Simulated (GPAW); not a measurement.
# CSO (Cm) in GPAW: reference runs

Aim: a first look at CSO with PBEsol, on the cell as given.

Program: GPAW 26.7.0. These are calculated values, not measurements. Logs are shortened: lines on timing, memory, paths and dates and some standing lists are left out, and cuts for length are marked. The log counts tension as positive stress, the text compression.

### Step 1. Starting point

The structure is monoclinic, space group Cm (No. 8). The conventional cell has a = 5.201 Å, b = 7.256 Å, c = 4.245 Å, α = 90.00°, β = 102.67°, γ = 90.00°. S (site symmetry m) has 1 C at 1.56 Å as nearest neighbours. O (site symmetry m) has 1 C at 1.18 Å as nearest neighbours. C (site symmetry m) is surrounded by 1 O at 1.18 Å.

The cell comes from a database or a generator and needn't be the stable form of this composition.

### Step 2. Single point, PBEsol

File run.py:

```python
from ase import Atoms
from ase.dft.bandgap import bandgap
from ase.io import write
from ase.units import GPa
from gpaw import GPAW, PW, setup_paths

setup_paths.insert(0, '.')

atoms = Atoms(['S', 'O', 'C'],
              cell=[[2.600716, -3.627861, 0.0],
                    [2.600716, 3.627861, 0.0],
                    [-0.93099, 0.0, 4.141623]],
              scaled_positions=[[0.311682, 0.311682, 0.998505],
                                [0.783742, 0.783742, 0.436429],
                                [0.580387, 0.580387, 0.248345]],
              pbc=True)

calc = GPAW(mode=PW(800),
            xc='PBEsol',
            kpts={'size': (7, 7, 7), 'gamma': True},
            occupations={'name': 'fermi-dirac', 'width': 0.05},
            nbands=17,
            convergence={'density': 1e-05, 'energy': 1e-05},
            maxiter=150,
            txt='gpaw.txt')
atoms.calc = calc
energy = atoms.get_potential_energy()
forces = atoms.get_forces()
stress = atoms.get_stress()
calc.write('gs.gpw')
write('result.traj', atoms)
print(f'Energy: {energy:.6f} eV')
print('Forces (eV/A):')
print(forces.round(4))
print('Stress (GPa):', (stress / GPa).round(3))
print('Fermi level:', round(calc.get_fermi_level(), 4), 'eV')
print(f'Gap: {bandgap(calc)[0]:.4f} eV, direct: {bandgap(calc, direct=True)[0]:.4f} eV')
```

Potentials or basis: PAW data sets generated in the run's folder for this functional, pw.

Command:

```console
gpaw-setup -f PBEsol C O S
OMP_NUM_THREADS=1 python run.py
```

gpaw.txt:

```text
__  _  _
 | _ |_)|_||  |
 |__||  | ||/\| - 26.7.0

Input parameters:
  mode=PW(ecut=800.0),
  convergence={'density': 1e-05, 'energy': 1e-05},
  kpts=MonkhorstPack(size=(7, 7, 7), gamma=True),
  maxiter=150,
  nbands=17,
  occupations=Occupations(name='fermi-dirac', width=0.05),
  xc=XC(name='PBEsol')

Diagonalizing LCAO Hamiltonian
Converting LCAO to pw mode

       S

              O
            C

Atoms  # Å, Bohr magnetons
|   | symbol |        x |         y |        z |    initial magnetic moments |
|---|--------|----------|-----------|----------|-----------------------------|
| 0 |      S | 0.691595 | -0.000000 | 4.135431 | ( 0.0000,  0.0000,  0.0000) |
| 1 |      O | 3.670270 |  0.000000 | 1.807524 | ( 0.0000,  0.0000,  0.0000) |
| 2 |      C | 2.787637 | -0.000000 | 1.028551 | ( 0.0000,  0.0000,  0.0000) |

Unit cell  # Å
| periodic |         x |         y |        z |  lengths |     angles |
|----------|-----------|-----------|----------|----------|------------|
|      yes |  2.600716 | -3.627861 | 0.000000 | 4.463754 |  97.341326 |
|      yes |  2.600716 |  3.627861 | 0.000000 | 4.463754 |  97.341326 |
|      yes | -0.930990 |  0.000000 | 4.141623 | 4.244972 | 108.728558 |

Number of symmetries: 2
Symmetry operations  # r_c * U_cc + t_c -> r_c
|   | kind |            matrix            |
|---|------|------------------------------|
| 0 |  E   |  1, 0, 0,  0, 1, 0,  0, 0, 1 |
| 1 |  σ   |  0, 1, 0,  1, 0, 0,  0, 0, 1 |

BZ-sampling:
  Number of BZ points: 343
  Number of IBZ points: 100

  Monkhorst-Pack size: [7, 7, 7]
  Monkhorst-Pack shift: [0, 0, 0]

K-points  # in reciprocal-cell coordinates
|     |                                coordinates |     weight |
|-----|--------------------------------------------|------------|
|   0 | (  0.00000000,   0.00000000,   0.00000000) | 0.00291545 |
|   1 | (  0.00000000,   0.00000000,   0.14285714) | 0.00583090 |
|   2 | (  0.00000000,   0.00000000,   0.28571429) | 0.00583090 |
|   3 | (  0.00000000,   0.00000000,   0.42857143) | 0.00583090 |
|   4 | (  0.14285714,  -0.14285714,   0.00000000) | 0.00583090 |
|   5 | (  0.14285714,  -0.14285714,   0.14285714) | 0.01166181 |
|   6 | (  0.14285714,  -0.14285714,   0.28571429) | 0.01166181 |
|   7 | (  0.14285714,  -0.14285714,   0.42857143) | 0.01166181 |
|   8 | (  0.14285714,   0.00000000,  -0.42857143) | 0.01166181 |
|   9 | (  0.14285714,   0.00000000,  -0.28571429) | 0.01166181 |
| ... |                                            |            |
|  99 | (  0.42857143,   0.42857143,   0.42857143) | 0.00583090 |

Plane wave coefficients: 4036
Cutoff: 800.0 eV

Spin-components: 1 (collinear spins)
Bands:           17
Projectors:      15
Spin-degeneracy: 2
Datatype:        complex128

Parallelization:
  kpt:    1
  domain: 1
  band:   1

Density:
  Valence electrons: 16.0
  Components: 1
  Grid points: [30 30 28]
  Charge: 0.0  # |e|

Potential:
  Grid points: [30 30 28]

species:
  S:
    name:    Sulfur
    Z:       16.0
    valence: 6
    core:    10
    charge:  0.0  # [|e|]
    compensation charges:
      type: gauss
      rc: 0.24  # [Å]
      lmax: 2
    cutoffs:
      filter: 1.77  # [Å]
      core: 1.66  # [Å]
    projectors
    | kind |    occ | energy [eV] | rcut [Å] |
    |------|--------|-------------|----------|
    |   3s |  2.000 |     -17.192 |    0.974 |
    |   3p |  4.000 |      -6.978 |    0.979 |
    |    s |        |      10.020 |    0.974 |
    |    p |        |      20.234 |    0.979 |
    |    d |        |       0.000 |    0.900 |

    Using partial waves for S as LCAO basis

  O:
    name:    Oxygen
    Z:       8.0
    valence: 6
    core:    2
    charge:  0.0  # [|e|]
    compensation charges:
      type: gauss
      rc: 0.21  # [Å]
      lmax: 2
    cutoffs:
      filter: 1.17  # [Å]
      core: 0.83  # [Å]
    projectors
    | kind |    occ | energy [eV] | rcut [Å] |
    |------|--------|-------------|----------|
    |   2s |  2.000 |     -23.808 |    0.688 |
    |   2p |  4.000 |      -8.972 |    0.598 |
    |    s |        |       3.404 |    0.688 |
    |    p |        |      18.239 |    0.598 |
    |    d |        |       0.000 |    0.619 |

    Using partial waves for O as LCAO basis

  C:
    name:    Carbon
    Z:       6.0
    valence: 4
    core:    2
    charge:  0.0  # [|e|]
    compensation charges:
      type: gauss
      rc: 0.20  # [Å]
      lmax: 2
    cutoffs:
      filter: 1.14  # [Å]
      core: 1.14  # [Å]
    projectors
    | kind |    occ | energy [eV] | rcut [Å] |
    |------|--------|-------------|----------|
    |   2s |  2.000 |     -13.648 |    0.635 |
    |   2p |  2.000 |      -5.232 |    0.635 |
    |    s |        |      13.563 |    0.635 |
    |    p |        |      21.979 |    0.635 |
    |    d |        |       0.000 |    0.635 |

    Using partial waves for C as LCAO basis

Reference energy: -13897.128231  # eV

eigensolver:
  PPCG
  Converge bands: occupied
  niter=2

density mixing:
  MSR1-Mixer
  Pratt-step length: 0.05
  Maximum mixing coefficient: 0.75
  Old densities: 10
  SVD Regularization: 0.005
  Good broyden scale: 1.0
  Trust region scale: 1.0
  Backstep threshold: 4.0
  History deletion threshold: 6.0
  Fourier metric: weight=20.0, sigma=0.015

occupation numbers:
  Fermi-Dirac:
    width: 0.0500  # eV

poisson solver:
  ecut: 6400.0  # eV

xc functional:
  name: PBEsol with 2 nearest neighbor stencil

convergence criteria:
- Maximum integral of absolute [dens]ity change: 1e-05 electrons / valence electron
- Maximum [total energy] change in last 3 cyles: 1e-05 eV / valence electron
- Maximum integral of absolute [eigenst]ate change: 4e-08 eV^2 / valence electron
maximum number of iterations: 150

SCF iterations
|iter     | |      energy | eigst |  dens |
|---------|-|-------------|-------|-------|
|iter:   1| |  -21.865608 | +0.60 |       |
|iter:   2| |  -21.595874 | -1.55 | -0.92 |
|iter:   3| |  -20.831183 | -1.44 | -0.98 |
|iter:   4| |  -20.815640 | -2.52 | -1.46 |
|iter:   5| |  -20.810445 | -3.05 | -1.79 |
|iter:   6| |  -20.809943 | -3.70 | -2.28 |
|iter:   7| |  -20.809863 | -4.96 | -2.80 |
|iter:   8| |  -20.809874c| -5.75 | -3.20 |
|iter:   9| |  -20.809874c| -7.17 | -3.91 |
|iter:  10| |  -20.809874c| -8.18c| -4.48 |
|iter:  11| |  -20.809874c| -8.62c| -5.16c|

Converged in 11 steps
Energy contributions relative to reference atoms: (reference = -13897.128231)

Energy contributions:
  Kinetic:          23.044820
  Coulomb:         -26.254786
  Zero:              0.341798
  External:          0.000000
  Xc:              -17.941705
  Entropy:           0.000000
  Spinorbit:         0.000000
  ----------------------------
  Free energy:     -20.809874
  Extrapolated:    -20.809874

dipole moment: (-2.954902, 0.000000, 12.609200)  # |e|*Ang

Fermi level: -0.354
Eigenvalues  # (at kpt = [0.000, 0.000, 0.000])
| band index |      eig [eV] | occ [0-2] |
|------------|---------------|-----------|
|          0 |       -23.335 |     2.000 |
|          1 |       -15.670 |     2.000 |
|          2 |        -8.797 |     2.000 |
|          3 |        -6.514 |     2.000 |
|          4 |        -6.446 |     2.000 |
|          5 |        -6.302 |     2.000 |
|          6 |        -2.523 |     2.000 |
|          7 |        -2.410 |     2.000 |
|          8 |         2.608 |     0.000 |
|          9 |         2.623 |     0.000 |
|         10 |         3.239 |     0.000 |
|         11 |         6.072 |     0.000 |
|         12 |         8.815 |     0.000 |
|         13 |         9.484 |     0.000 |
|         14 |        10.646 |     0.000 |
|         15 |        10.878 |     0.000 |
|         16 |        12.470 |     0.000 |

Gap: 4.908 eV
Transition (v -> c):
  (s=0, k=75, n=7, [0.43, 0.00, 0.00]) -> (s=0, k=10, n=8, [0.14, 0.00, -0.14])
Direct/indirect transitions are different
Direct gap: 4.986 eV
Transition at: (s=0, k=10, n=7, [0.14, 0.00, -0.14])

Forces  # eV/Ang
|        x |       y |        z |
|----------|---------|----------|
| -0.11446 | 0.00000 | -0.10512 |  # S    0
| -0.55798 | 0.00000 | -0.47914 |  # O    1
|  0.67253 | 0.00000 |  0.58454 |  # C    2

Stress tensor  # eV/Ang^3
|        x |        y |        z |
|----------|----------|----------|
| 0.004103 | 0.000000 | 0.003999 |
| 0.000000 | 0.001571 | 0.000000 |
| 0.003999 | 0.000000 | 0.004189 |

# Writing to gs.gpw (mode='')
```

It took 3.6 min on 1 thread of Arm Neoverse N1, shared host; peak memory 0.37 GiB.

Results:

- Free energy: -20.8099 eV
- Pressure: -0.5 GPa
- Largest force: 0.891 eV/Å
- Band gap on the k mesh: 4.91 eV, indirect (least direct gap 4.99 eV)

Forces on the atoms (eV/Å):
```
S   -0.114  0.000 -0.105
O   -0.558  0.000 -0.479
C    0.673  0.000  0.585
```

Levels at points of the mesh, in eV from the valence-band top:
| k point | band 5 | band 6 | band 7 | band 8 | band 9 | band 10 | band 11 | band 12 |
| --- | --- | --- | --- | --- | --- | --- | --- | --- |
| (0.00, 0.00, 0.00) | -4.09 | -3.95 | -0.17 | -0.06 | 4.96 | 4.98 | 5.59 | 8.43 |

Caveat: an odd mesh through Γ misses points on the zone boundary, where band edges often lie.
